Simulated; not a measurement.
Crystal: CaSb2.

```xyz
6
Lattice="4.6967 0.0000 0.0000 0.0000 4.2708 0.0000 -2.0293 0.0000 8.7693" Properties=species:S:1:pos:R:3 pbc="T T T"
Sb    3.6847    3.2031    3.3589
Sb   -1.0172    1.0677    5.4104
Sb   -1.0523    3.2031    8.5985
Sb    3.7197    1.0677    0.1708
Ca    1.3291    3.2031    6.2457
Ca    1.3383    1.0677    2.5237
```

The cell is a database's computed one.

Base run:

* Program: an electronic-structure code
* Functional: LDA
* Potentials or basis: built-in PAW
* Cutoff: 420 eV (not typed: the program's choice for these potentials)
* k mesh: 6 × 6 × 3
* Occupations: fermi-dirac, width 0.05 eV
* Spin: no spin polarisation

Its results: band gap on the k mesh none (metal or under the smearing width); pressure -3.5 GPa; largest force 0.180 eV/Å.

**Question.** The run is repeated on the same cell with these changes: functional from LDA to PBEsol. What comes out?

**Answer.** Band gap on the k mesh none (metal or under the smearing width); pressure -2.0 GPa; largest force 0.270 eV/Å.

PBEsol binds less tightly than LDA, so the same cell stands under more pressure.

Caveats: spin-orbit coupling is left out, which moves the levels of the heavy elements; the PAW data sets come from PBE, with cores solved anew for the run's functional, which leaves a small shift of forces and pressure.

Wall-clock times with 6 atoms in the input: PBEsol band structure, 36 s; LDA band structure, 53 s. They ran on 2 threads of Arm Neoverse V2. Launch command: `dft run input.yaml --threads 2 --pin off --max-ram 5632MiB --backend cpu --events-out ev --progress --plain --runs-dir out`. The times give a sense of scale, and aren't a controlled comparison. The hosts were shared, and the program was a development build.
